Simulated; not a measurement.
How much do the gradients of KMgCl3 depend on the method?

Cell: a Materials Project structure (computed, not necessarily an observed phase), atoms as given.

Space group Pnma (No. 62); a = 6.9985, b = 9.9160, c = 6.9559 Å.

```csv
site,Wyckoff,site symmetry,x,y,z
K,4c,.m.,0.9663,0.7500,0.0068
Mg,4b,-1,0.0000,0.5000,0.5000
Cl9,8d,1,0.7131,0.9740,0.2874
Cl13,4c,.m.,0.4937,0.2500,0.0514
```

One atom of each set is listed.

First run. Level of theory: DFT, PBE, plane waves and PAW, scalar-relativistic, 420 eV cutoff, Γ-centred 4×3×4 k-points, Fermi–Dirac smearing 0.02 eV.

| site | V_zz (10²¹ V/m²) | η |
| --- | --- | --- |
| K | 0.75 | 0.56 |
| Cl9 | 8.69 | 0.01 |
| Cl13 | 8.81 | 0.06 |

Second run. The same atoms and settings, except that the functional is r2SCAN and the cutoff is 500 eV.

Task: Given the first result, estimate the second.

Result: 

```
site  V_zz     η  change of V_zz
   K  0.81  0.57           +0.06
 Cl9  7.98  0.03           -0.71
Cl13  8.08  0.05           -0.73
```

The largest change of V_zz is on Cl13, from 8.81 to 8.08. In per cent, |V_zz| changes by +9 on K, -8 on Cl (all sites that start above 0.5). Sites with |V_zz| of 0.02 or less aren't listed.

Of two timed runs behind this (inputs of 20 atoms), the shorter took 86 s of wall time and the longer 3.1 min, on one thread of Arm Neoverse V1. Launch command: `dft run input.yaml --threads 1 --pin off --max-ram 2560MiB --backend cpu --events-out ev --progress --plain --runs-dir out`. The hosts were shared, so the times are rough. The program was a development build.
